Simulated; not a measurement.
Space group Ibam (No. 72). a = 6.191 Å, b = 11.389 Å, c = 6.006 Å, α = 90.00°, β = 90.00°, γ = 90.00°
```json
{"atom": "Be", "site": "4a", "symmetry": "222", "x": "0.0000", "y": "0.0000", "z": "0.2500"}
{"atom": "I", "site": "8j", "symmetry": "..m", "x": "0.7150", "y": "0.6168", "z": "0.5000"}
```

Equation of state of this BeI₂ structure (not necessarily the ground state), with shape and atoms relaxed at each volume where symmetry leaves them free. These are results of DFT PBEsol, scalar-relativistic, plane waves, PAW, not measurements.

Plane waves to 420 eV, a k mesh through Γ of 6×6×6 on the computed 6-atom cell and Gaussian smearing (0.02 eV); no spin polarisation.

```tsv
V (Å³/atom)	E − E(largest V) (meV/atom)	P (GPa)	gap on mesh (eV)
33.170	0.54	0.35	3.79
34.229	-0.96	0.12	3.88
35.288	-1.35	-0.01	3.93
36.346	-0.92	-0.15	3.98
37.405	0.00	-0.22	4.03
```

**Question.** Fit a third-order Birch–Murnaghan equation to E(V).

**Answer.** V0 = 35.19 Å³/atom, B0 = 4 GPa, B0' = 11.9. B0' is unusual or poorly fixed by this range. Weakly bound parts are held here without a dispersion correction, so V0, B0 and B0' are rough as values of the real crystal.

Spin-orbit coupling is left out, which matters for the bands of heavy elements. The cell holds chains, and where no dispersion correction was added their binding is poorly described.

The gaps are read on the mesh, which can miss the band edges, so they can be too wide.

Cost: 5 runs of about 11 core-minutes in all, on Arm Neoverse V1 (shared hosts).